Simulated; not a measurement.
Before relaxation, 1 SiH3Cl a cell, donor, over a hollow N-N site (HfN, Fm-3m (No. 225), (1 0 0) face):

```
CELL_PARAMETERS angstrom
6.38781 0.00000 0.00000
0.00000 6.38781 0.00000
0.00000 0.00000 25.10087
ATOMIC_POSITIONS crystal
Hf 0.25000 0.25000 0.31871
Hf 0.25000 0.75000 0.31871
Hf 0.75000 0.25000 0.31871
Hf 0.75000 0.75000 0.31871
N 0.50000 0.50000 0.31871
N 0.50000 0.00000 0.31871
N 0.00000 0.50000 0.31871
N 0.00000 0.00000 0.31871
Hf 0.50000 0.50000 0.40787
Hf 0.50000 0.00000 0.40787
Hf 0.00000 0.50000 0.40787
Hf 0.00000 0.00000 0.40787
N 0.75000 0.75000 0.40570
N 0.75000 0.25000 0.40570
N 0.25000 0.75000 0.40570
N 0.25000 0.25000 0.40570
Hf 0.75000 0.75000 0.49303
Hf 0.75000 0.25000 0.49303
Hf 0.25000 0.75000 0.49303
Hf 0.25000 0.25000 0.49303
N 0.00000 0.00000 0.50149
N 0.00000 0.50000 0.50149
N 0.50000 0.00000 0.50149
N 0.50000 0.50000 0.50149
Si 0.50000 0.25000 0.69087
Cl 0.50000 0.25000 0.60746
H 0.31791 0.13188 0.71040
H 0.48876 0.46675 0.71040
H 0.69333 0.15137 0.71040
```

The calculation used an electronic-structure code, DFT PBE+D3(BJ), scalar-relativistic, plane waves, PAW. Settings: cutoff 420 eV, Γ-centred mesh 3×3×1 on the computed 29-atom cell, Gaussian smearing of 0.10 eV; no spin polarisation. A dipole correction removes the field between periodic images along c.

Atoms 1, 2, 3, 4, 5, 6, 7, 8 (counted from 1) are held. The cell is fixed. Force threshold 0.04 eV/Å.

Q: Where does it end?

A: The energy falls by 0.058 eV in 6 steps, to:

```xyz
29
Lattice="6.3878 0.0000 0.0000 0.0000 6.3878 0.0000 0.0000 0.0000 25.1009" Properties=species:S:1:pos:R:3 pbc="T T T"
Hf    1.5970    1.5970    8.0000
Hf    1.5970    4.7909    8.0000
Hf    4.7909    1.5970    8.0000
Hf    4.7909    4.7909    8.0000
N     3.1939    3.1939    8.0000
N     3.1939    0.0000    8.0000
N     0.0000    3.1939    8.0000
N     0.0000    0.0000    8.0000
Hf    3.1939    3.1925   10.2377
Hf    3.1939    0.0016   10.2376
Hf    0.0000    3.1925   10.2393
Hf    0.0000    0.0015   10.2392
N     4.7905    4.7909   10.1829
N     4.7910    1.5970   10.1816
N     1.5973    4.7909   10.1829
N     1.5969    1.5970   10.1816
Hf    4.7920    4.7910   12.3738
Hf    4.7922    1.5971   12.3772
Hf    1.5959    4.7910   12.3738
Hf    1.5957    1.5971   12.3772
N     0.0000    0.0000   12.5908
N     0.0000    3.1942   12.5911
N     3.1939   -0.0032   12.5694
N     3.1939    3.1973   12.5700
Si    3.1928    1.5936   17.6242
Cl    3.1934    1.5821   15.5415
H     2.0068    0.8263   18.0948
H     3.1200    3.0055   18.0922
H     4.4523    0.9528   18.0934
```

The end is the local minimum or symmetric point that this start leads to. The slab is only 4.5 Å thick, so the energy isn't converged with thickness.

Spin-orbit coupling is left out, which matters for the bands of heavy elements. Charge leaks into the vacuum, so work functions can be off.

Cost: 1 run of about 25 core-minutes, on Arm Neoverse V2 (shared hosts).